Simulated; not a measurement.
K2Se (started from an entry of an open crystallographic database), relaxed with r2SCAN. The symmetry is Fm-3m (No. 225, cubic); a = 7.681 Å in the conventional setting, 37.76 Å³ an atom. K is surrounded by 4 Se at 3.33 Å; Se is surrounded by 8 K at 3.33 Å.

The axes x, y and z are those of this cell:
```
K Se
1.0
     0.00000    3.84048    3.84048
     3.84048    0.00000    3.84048
     3.84048    3.84048    0.00000
K Se
2 1
Direct
  0.25000 0.25000 0.25000
  0.75000 0.75000 0.75000
  0.00000 0.00000 0.00000
```

Unstrained: PBE gives an indirect gap of 2.149 eV, from X to Γ; the least direct gap is 2.282 eV at Γ. With r2SCAN the valence top lies at X and the conduction bottom at Γ, 2.544 eV higher; the smallest vertical gap, at Γ, is 2.677 eV. The HSE06 gap is indirect, 3.008 eV (X to Γ), below the direct gap of 3.127 eV at Γ. Meshes: PBE 6×6×6, r2SCAN 6×6×6, HSE06 4×4×4. Strains are changes of length per length. After each strain the atoms were relaxed again with r2SCAN in this cell and within any symmetry left, so distortions that break it or need a larger cell weren't tested; points keep the names that they have in the unstrained zone. The values are computed, spin-unpolarised, and not measurements.

Problem. One strain changed the r2SCAN stress by xx +4.11, yy +4.11, zz +4.11 GPa (compression positive) and the gap by +0.365 eV (PBE), +0.365 eV (r2SCAN), +0.413 eV (HSE06). Which kind of strain was it, and roughly how large?

Solution. Isotropic -5.29 % on every length. The pattern of the stress gives the kind; the size needs the stiffness, so it is an estimate.

Problem. Estimate what uniaxial -2.02 % along z, other directions held does to the gap.

Solution. PBE: the gap goes from 2.149 to 2.178 eV (+0.029 eV). r2SCAN: the gap goes from 2.544 to 2.574 eV (+0.030 eV). HSE06: the gap goes from 3.008 to 3.043 eV (+0.035 eV). The r2SCAN energy rises by 1.5 meV an atom.

Problem. Apply uniaxial -3.98 % along x, other directions held. How far does the gap move, against the unstrained cell?

Solution. PBE: the gap goes from 2.149 to 2.206 eV (+0.057 eV). r2SCAN: the gap goes from 2.544 to 2.605 eV (+0.061 eV). HSE06: the gap goes from 3.008 to 3.077 eV (+0.069 eV). The r2SCAN energy rises by 5.9 meV an atom.

Problem. One strain changed the r2SCAN stress by xx -1.39, yy -1.39, zz -0.66 GPa (compression positive) and the gap by -0.195 eV (PBE), -0.193 eV (r2SCAN), -0.223 eV (HSE06). Which kind of strain was it, and roughly how large?

Solution. Biaxial +3.89 % in x and y, z held. The pattern of the stress gives the kind; the size needs the stiffness, so it is an estimate.

Spin-orbit coupling is left out.

The meshes of the hybrids are coarse, so their gaps aren't converged to the digits shown.

Wall times with 3 atoms in the input: PBE single point (5 runs), 0.89 to 1.4 s each; r2SCAN single point (5 runs), 2 to 3.3 s each; HSE06 single point (5 runs), 23 to 33 s each. They ran on 4 threads of Arm Neoverse V2. Launch command: `dft run input.yaml --threads 4 --pin off --max-ram 4608MiB --backend cpu --events-out ev --progress --plain --runs-dir out`. The times give a sense of scale, and aren't a controlled comparison. The hosts were shared, and the program was a development build.
